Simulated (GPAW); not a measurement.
Runs of GPAW 26.7.0 on ZrTiN2. The structure is trigonal, space group R-3m (No. 166). Conventional cell: a = 3.148 Å, b = 3.148 Å, c = 15.354 Å, α = 90.00°, β = 90.00°, γ = 120.00°. Around Zr (site symmetry -3m) lie 6 N at 2.28 Å. Ti (site symmetry -3m) is surrounded by 6 N at 2.17 Å. N (site symmetry 3m) has 3 Ti at 2.17 Å and 3 Zr at 2.28 Å as nearest neighbours. The cell comes from a database or a generator and needn't be the stable form of this composition.

| task | level | potentials or basis | k mesh | cutoff (eV) | maxiter | band path | band points | convergence | gap on the mesh (eV) | pressure (GPa) | largest force (eV/Å) |
| --- | --- | --- | --- | --- | --- | --- | --- | --- | --- | --- | --- |
| single point | PBEsol | PAW data sets generated in the run's folder for this functional, pw | 10 × 10 × 10 | 800 | 150 | - | - | - | none | (c) | 0.31 |
| band structure | PBEsol | PAW data sets generated in the run's folder for this functional, pw | 7 × 7 × 7 | 800 | 150 | GLB1,BZGX,QFP1Z,LP | 60 | - | - | (a) | 0.28 |
| single point | LDA | the program's PAW data sets (release 1.2.1) made for this functional, pw | 8 × 8 × 8 | 600 | 120 | - | - | default | none | -23.6 | 0.37 |
| band structure | LDA | the program's PAW data sets (release 1.2.1) made for this functional, pw | 7 × 7 × 7 | 800 | 150 | GLB1,BZGX,QFP1Z,LP | 60 | - | - | -17.1 | (b) |

Alike in all rows: no spin polarisation; cell as given; smearing fermi-dirac 0.05 eV.

Q: Fill in the values left out.

A: (a) -11.2; (b) 0.33; (c) -11.3.

Caveats: the cutoff is short for stress and forces, so pressures can be off by a GPa or more (some runs); so large a pressure means that the cell lies far from this level's equilibrium, or that cutoff or potentials fall short (some runs).

A k mesh can miss the band edges, and the runs leave out spin-orbit coupling on Zr.

A gap of «none» marks a metal or a gap under the smearing width.

Not every run made on this cell is shown here.

Wall time of the runs with 4 atoms in the input: LDA single point, 1.7 min; LDA band structure, 4 min; PBEsol band structure, 4 min; PBEsol single point, 6 min. They ran on one thread of Arm Neoverse V2. Each time covers all that its run computed. The hosts were shared, so the times are rough.
